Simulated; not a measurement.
The system is EuS.

```
Eu S
1.0
     0.00000    2.97850    2.97850
     2.97850    0.00000    2.97850
     2.97850    2.97850    0.00000
Eu S
1 1
Direct
  0.00000 0.00000 0.00000
  0.50000 0.50000 0.50000
```

```yaml
Program: an electronic-structure code
Task: relaxation of cell and atoms
Functional: PBE
Dispersion: D3(BJ)
Potentials_or_basis: built-in PAW
Cutoff: "420 eV (not typed: the program's choice for these potentials)"
k_mesh: 8 × 8 × 8
Occupations: fermi-dirac, width 0.05 eV
Spin: collinear spin, ferromagnetic start
Starting_moments: "[7.0, 0.0] μB"
```

At the start: volume 26.42 Å³/atom.

**Question.** Where does the relaxation end?

**Answer.** It ends after 5 steps and the volume is 23.94 Å³/atom (-9.4 %); space group Fm-3m (No. 225, to 0.05 Å); moment 6.95 μB per cell.

The path:
| step | energy change (eV) | largest force (eV/Å) | volume (Å³) |
| --- | --- | --- | --- |
| 1 | 0.0000 | 0.0000 | 52.85 |
| 2 | -0.0728 | 0.0000 | 46.46 |
| 3 | -0.0795 | 0.0000 | 48.10 |
| 4 | -0.0798 | 0.0000 | 47.87 |
| 5 | -0.0781 | 0.0000 | 47.87 |

Final structure:
```xyz
2
Lattice="0.0000 2.8819 2.8819 2.8819 0.0000 2.8819 2.8819 2.8819 0.0000" Properties=species:S:1:pos:R:3 pbc="T T T"
Eu    0.0000    0.0000    0.0000
S     2.8819    2.8819    2.8819
```

Caveat: the plane-wave basis is chosen anew once the cell has moved, so the energies of steps on either side of that aren't comparable; a cell with one magnetic atom can't hold antiferromagnetic order, which such compounds often take; without U or exact exchange the f levels are misplaced, which can close gaps and shift moments and volumes.

The PBE+D3(BJ) cell relaxation behind this (2 atoms in its input) took 10 s of wall time on 2 threads of Arm Neoverse V1, with a peak memory of 0.35 GiB. Launch command: `dft run input.yaml --threads 2 --pin off --max-ram 5120MiB --backend cpu --events-out ev --progress --plain --runs-dir out`. The host was shared, and the program was a development build.
